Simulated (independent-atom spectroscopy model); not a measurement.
LaTe₂: neutron scattering length density

Material: LaTe₂, density 6.872 g/cm³ (from a cell in the Crystallography Open Database). Calculated from tabulated bound coherent scattering lengths (real part) and cross sections, with absorption scaled as 1/v; nuclear scattering only.

Wavelength 1 Å.

```
Scattering length density                                : 2.06 × 10⁻⁶ Å⁻²
Critical q                                               : 0.0102 Å⁻¹
Absorption coefficient                                   : 0.107 cm⁻¹
Incoherent coefficient                                   : 0.0138 cm⁻¹
N × coherent cross section (no crystal structure)        : 0.178 cm⁻¹
1/e length, absorption and incoherent                    : 82.6 mm
X-ray scattering length density at Cu Kα (rₑNΣf₁, Henke) : 47.2 × 10⁻⁶ Å⁻²
```
